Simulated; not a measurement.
**Calculated with an electronic-structure code: BaIrO3, settings compared**

Run with:

```bash
dft run input.yaml --threads 1 --pin off --max-ram 2560MiB --backend cpu --events-out ev --progress --plain --runs-dir out
```

The input file (plane waves):

```yaml
crystal:
  lattice:
    - [4.13445527, 0.0, 0.0]
    - [0.0, 4.13445527, 0.0]
    - [0.0, 0.0, 4.13445527]
  atoms:
    - { symbol: Ir, position: [0.0, 0.0, 0.0] }
    - { symbol: Ba, position: [0.5, 0.5, 0.5] }
    - { symbol: O, position: [0.5, 0.0, 0.0] }
    - { symbol: O, position: [0.0, 0.5, 0.0] }
    - { symbol: O, position: [0.0, 0.0, 0.5] }
  symmetry: { tolerance: 0.0003 }
kpoints:
  mp_grid: { grid: [4, 4, 4], shift: [0, 0, 0] }
magnetization:
  spin_polarized: false
scf:
  occupations: { method: gaussian, width: 0.0581 }
hamiltonian:
  pseudopotentials: { kind: paw }
  xc: r2scan
basis:
  ecutwfc: 500
output:
  forces: true
  stress: true
  eigenvalues: true
  write_density: true
  write_potential: true
  elf: true
  volumetric_format: npy
relax:
  max_steps: 40
  cell: {}
```

Origin of the cell: a database entry, scaled a little.

Output of this run (shortened):

```
Pseudopotentials: kind: paw
Pseudopotential: Ir, paw, valence charge 17, recommended cutoff 500 eV (meta_gga), Ir.paw
Pseudopotential: Ba, paw, valence charge 10, recommended cutoff 500 eV (meta_gga), Ba.paw
Pseudopotential: O, paw, valence charge 6, recommended cutoff 500 eV (meta_gga), O.paw
Functional definition: r2SCAN
  exchange = r2scan_x(k0 = k0, k1 = k1, a1 = a1)
  correlation = r2scan_c
Crystal: 5 atoms, lattice volume = 70.673 Å³
Basis set: ecut = 500 eV, 1791 PW (Γ), exchange–correlation on 128×128×128 points (64 copies of the dense FFT grid, shifted against one another)
Bands: 28, of which v1, the nominal top of the filled ones, is band 23 counted from 1 (22 counted from 0)
Symmetry: 48 space group operations
[… 11 lines left out …]
Initial density: superposition of atomic densities (neutral atoms: chi_scale 0, normalization atom), corrected by the library's trained network
Functional: x = r2scan, c = r2scan; τ floored in thin density (d = 2e-4 eV/Å³)
SCF iter   1: F=—  HF=-19619.295693 eV  Δρ=1.15e-2  dr2=4.01e-2  dr2_τ=2.49e-1
SCF iter   2: F=—  HF=-19619.446704 eV  Δρ=6.88e-3  dr2=1.34e-2  dr2_τ=1.35e-3  defer=9
SCF iter   3: F=—  HF=-19619.445662 eV  Δρ=8.05e-4  dr2=3.84e-4  dr2_τ=2.06e-4  defer=9
SCF iter   4: F=—  HF=-19619.445732 eV  Δρ=4.03e-4  dr2=8.57e-5  dr2_τ=2.60e-5  defer=9
SCF iter   5: F=—  HF=-19619.445748 eV  Δρ=1.52e-4  dr2=1.45e-5  dr2_τ=3.00e-6  defer=9
SCF iter   6: F=—  HF=-19619.445748 eV  Δρ=7.97e-5  dr2=2.51e-6  dr2_τ=2.91e-7  defer=9
SCF iter   7: F=—  HF=-19619.445749 eV  Δρ=2.99e-5  dr2=4.91e-7  dr2_τ=2.09e-8  defer=9
SCF iter   8: F=-19619.445749 eV  HF=-19619.445749 eV  Δρ=6.32e-6  dr2=2.41e-8  dr2_τ=6.73e-10
relax step   1: F+E_penalty+E_count = -19619.445749 eV  Δ(F+E_penalty+E_count) = +0.000e0 eV  max|allowed force component| = 0.0 eV/Å  Δτ_max = 0.0000 Å  P = -11.587 GPa  Ω = 70.673 Å³  (8 SC […]
relax step   2: F+E_penalty+E_count = -19619.622310 eV  Δ(F+E_penalty+E_count) = -1.766e-1 eV  max|allowed force component| = 0.0 eV/Å  Δτ_max = 0.0000 Å  P = +4.481 GPa  Ω = 64.089 Å³  energ […]
relax step   3: F+E_penalty+E_count = -19619.642654 eV  Δ(F+E_penalty+E_count) = -2.034e-2 eV  max|allowed force component| = 0.0 eV/Å  Δτ_max = 0.0000 Å  P = -0.439 GPa  Ω = 65.798 Å³  energ […]
relax step   4: F+E_penalty+E_count = -19619.642947 eV  Δ(F+E_penalty+E_count) = -2.935e-4 eV  max|allowed force component| = 0.0 eV/Å  Δτ_max = 0.0000 Å  P = -0.007 GPa  Ω = 65.642 Å³  energ […]
relax step   5: F+E_penalty+E_count = -19619.640181 eV  Δ(F+E_penalty+E_count) = +2.766e-3 eV  max|allowed force component| = 0.0 eV/Å  Δτ_max = 0.0000 Å  P = +0.013 GPa  Ω = 65.642 Å³  stress off target by 1.25e-2 GPa […]
SCF 5 converged in 6 iterations: F = -19619.640181 eV  dr2 = 1.06e-11
basis re-selected at this cell: Δ(F+E_penalty+E_count) = +2.766e-3 eV, ΔP = +0.020 GPa vs the last step (what re-selecting the basis moved, of the pressure what is left beyond the Pulay corre […]
SCF converged after 6 iterations
Free energy (F): -19619.640181 eV
Harris-Foulkes:  -19619.640181 eV  (|F-HF|=0.00e0)
Internal energy: -19619.632029 eV  (E = F + TS)
E sigma→0 (E₀):  -19619.636105 eV
Entropy (-TS):   -0.008152 eV (-1.630 meV/atom)
Fermi energy:    13.375968 eV
--- Per-component energies (eV) ---
  E_band       = -237.882125
  E_kinetic    = 1321.688627
  E_local      = -3088.420540  (includes V_loc(G=0)·N_el)
  E_nonlocal   = 273.109137
  E_hartree    = 1194.802030
  E_xc         = -632.660145
  E_vxc        = -796.501836  (∫ρ·V_xc dr)
  E_paw        = -14980.674035  (= ΣΔE_a)
  E_vpaw       = -384.656741  (= ΣTr[D̂ρ^β])
  E_aug_tail   = 0.002738  (compensation charges beyond the density's cutoff)
  E_vtau       = 47.292341  (kinetic-family band-sum trace: ∫τ·v_τ [+ j·A + Jᵃ·Aᵃ] dr)
  E_ewald      = -3707.137542
  E_core_change = -0.342300  (= ΣΔE_core)
  E_smearing   = -0.008152  (= −TS)
  Σ components = -19619.640181   (vs F -19619.640181, Δ=0.00e0)
--- Forces (eV/Å), atoms counted from 1 ---
  atom   1  Ir    -0.000000     0.000000     0.000000
  atom   2  Ba    -0.000000     0.000000     0.000000
  atom   3  O      0.000000     0.000000    -0.000000
  atom   4  O      0.000000     0.000000     0.000000
  atom   5  O     -0.000000     0.000000     0.000000
  max |Σ_I F_I| component: 0.0 eV/Å
--- Stress (GPa, compression-positive) ---
        0.012518      -0.000000       0.000000
       -0.000000       0.012518      -0.000000
        0.000000      -0.000000       0.012518
  P = ⅓ Tr σ = 0.0125 GPa (0.125 kbar)
--- Relaxed structure (4 steps of the walk, 4 accepted, 1 SCFs on fresh bases) ---
  F+E_penalty+E_count = -19619.640181 eV   max|allowed force component| = 0.0 eV/Å   (the final SCF, on the basis selected at the relaxed cell)
  cell:  # Å, volume = 65.6421 Å³
    - [4.033923, 0.0, 0.0]
    - [0.0, 4.033923, 0.0]
    - [0.0, 0.0, 4.033923]
  atoms:
    - { symbol: Ir, position: [0.0, 0.0, 0.0] }
    - { symbol: Ba, position: [0.5, 0.5, 0.5] }
    - { symbol: O, position: [0.5, 0.0, 0.0] }
    - { symbol: O, position: [0.0, 0.5, 0.0] }
    - { symbol: O, position: [0.0, 0.0, 0.5] }
```

The same input was run again with these changes:

1. `hamiltonian.xc` r2scan → revpbe; `kpoints.mp_grid.shift` [0, 0, 0] → [0.5, 0.5, 0.5]
2. `scf.mixing.preconditioner` default → ldos
3. `scf.occupations.width` 0.0581 → default; `scf.occupations.method` gaussian → tetrahedron
4. `scf.mixing` default → { algorithm: anderson, beta: 0.001, ndim: 1 }; `scf.max_iter` default → 100

```json
{"run": "base", "end": "converged", "SCF iterations": "33", "volume (Å³/atom)": "13.13", "max force component (eV/Å)": "0.000", "moment (μB)": "–", "ΔE(σ→0) (meV/atom)": "0"}
{"run": "1", "end": "converged", "SCF iterations": "33", "volume (Å³/atom)": "13.57", "max force component (eV/Å)": "0.000", "moment (μB)": "–", "ΔE(σ→0) (meV/atom)": "–"}
{"run": "2", "end": "converged", "SCF iterations": "35", "volume (Å³/atom)": "13.13", "max force component (eV/Å)": "0.000", "moment (μB)": "–", "ΔE(σ→0) (meV/atom)": "0.00"}
{"run": "3", "end": "converged", "SCF iterations": "44", "volume (Å³/atom)": "13.02", "max force component (eV/Å)": "0.000", "moment (μB)": "–", "ΔE(σ→0) (meV/atom)": "-11.07"}
{"run": "4", "end": "converged", "SCF iterations": "181", "volume (Å³/atom)": "13.13", "max force component (eV/Å)": "0.000", "moment (μB)": "–", "ΔE(σ→0) (meV/atom)": "0.00"}
```

Energies are compared only where functional, datasets, charge and starting cell are the same.

Caveats of the base run: no moments, though an odd count or open d shells may carry them; no spin-orbit coupling, though heavy elements are present; the k mesh is coarse if the cell is a metal; the relaxation held the start's symmetry, so the end may be a saddle point.

Run 1: forces of this functional can be a tenth off on datasets made under PBE.
Run 3: forces and stress under tetrahedra may miss the slope of the energy.
Run 4: the program can leave such a cell on a higher state.

Time of the base run: 17 s on 1 thread of AMD EPYC 7R43 64-Core Processor (Zen 3), with other jobs on the host, peak memory 0.55 GiB, from the program's own first density.
